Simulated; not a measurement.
CaGa2:

```
Ga Ca
1.0
     4.23886    0.00000    0.00000
    -2.11943    3.67096    0.00000
     0.00000    0.00000    4.41641
Ga Ca
2 1
Direct
  0.66667 0.33333 0.50000
  0.33333 0.66667 0.50000
  0.00000 0.00000 0.00000
```

The cell comes from a database or a generator and needn't be the stable form of this composition.

| Quantity | Value |
| --- | --- |
| Program | unnamed code |
| Task | relaxation of cell and atoms |
| Functional | PBEsol |
| Potentials or basis | built-in PAW |
| Cutoff | 420 eV (not typed: the program's choice for these potentials) |
| k mesh | 7 × 7 × 6 |
| Occupations | fermi-dirac, width 0.05 eV |
| Spin | no spin polarisation |

At the start: volume 22.91 Å³/atom.

**Question.** How do energy, volume and symmetry change on relaxing?

**Answer.** It ends after 9 steps and the volume is 21.28 Å³/atom (-7.1 %); space group P6/mmm (No. 191, to 0.05 Å).

The path:
```
step  energy change (eV)  largest force (eV/Å)  volume (Å³)
   1              0.0000                0.0000        68.72
   2             -0.0081                0.0000        67.27
   3             -0.0118                0.0000        66.16
   4             -0.0167                0.0000        65.16
   5             -0.0348                0.0000        63.57
   6             -0.0447                0.0000        63.38
   7             -0.0457                0.0000        63.80
   8             -0.0457                0.0000        63.83
   9             -0.0451                0.0000        63.83
```

Final structure:
```xyz
3
Lattice="4.3248 0.0000 0.0000 -2.1624 3.7454 0.0000 0.0000 0.0000 3.9408" Properties=species:S:1:pos:R:3 pbc="T T T"
Ga    2.1624    1.2485    1.9704
Ga    0.0000    2.4969    1.9704
Ca    0.0000    0.0000    0.0000
```

Caveat: the plane-wave basis is chosen anew once the cell has moved, so the energies of steps on either side of that aren't comparable; the PAW data sets come from PBE, with cores solved anew for the run's functional, which leaves a small shift of forces and pressure.

Cost: the PBEsol cell relaxation behind this (3 atoms in its input) took 11 s (wall time) on 2 threads of Intel Xeon Platinum 8488C (Sapphire Rapids), with a peak memory of 0.44 GiB. The command was `dft run input.yaml --threads 2 --pin off --max-ram 5632MiB --backend cpu --events-out ev --progress --plain --runs-dir out`. The host was shared with other jobs. The program was a development build.
